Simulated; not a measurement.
**Structures of MoSe2: which is lowest?**

Plane-wave DFT with scalar-relativistic PAW potentials, cutoff 500 eV, Γ-centred meshes chosen by cell and gap, Gaussian smearing with energies taken to zero width. Every cell was relaxed (cell and atoms) in a run of its own, within the symmetry of its start. Functional: r2SCAN.

Relaxed structures (starts from databases or built by putting these elements on another compound's sites):
A. P-6m2, 3 atoms in the computed cell, a = 3.319 Å, c = 16.469 Å; sites (symmetry × multiplicity) Se 3m. × 2, Mo -6m2 × 1; start: built
B. P6_3/mmc, 6 atoms in the computed cell, a = 3.320 Å, c = 13.645 Å; sites (symmetry × multiplicity) Mo -6m2 × 2, Se 3m. × 4; start: database

Rank them by energy. Could pressure change the order?

```tsv
structure	group	E − E(lowest) (meV/atom)	V (Å³/atom)	gap on mesh (eV)
B	P6_3/mmc	0.0	21.71	1.21
A	P-6m2	16.5	52.37	1.52
```

B is lowest, 16 meV/atom under A. The lowest is also the densest of these, so pressure wouldn't bring one of the others in at first order. Other structures may lie lower than all of these, and vibrations aren't counted.

Each cell of MoSe2 holds layers, and where no dispersion correction was added their binding is poorly described.

Timing: of two timed runs behind this (r2SCAN cell relaxation; inputs of 3 to 6 atoms), the shorter took 67 s of wall time and the longer 2.5 min, on 1 to 2 threads of Arm Neoverse V2. Launch command of the longer: `dft run input.yaml --threads 1 --pin off --max-ram 2560MiB --backend cpu --events-out ev --progress --plain --runs-dir out`. The hosts were shared, and the program was a development build.
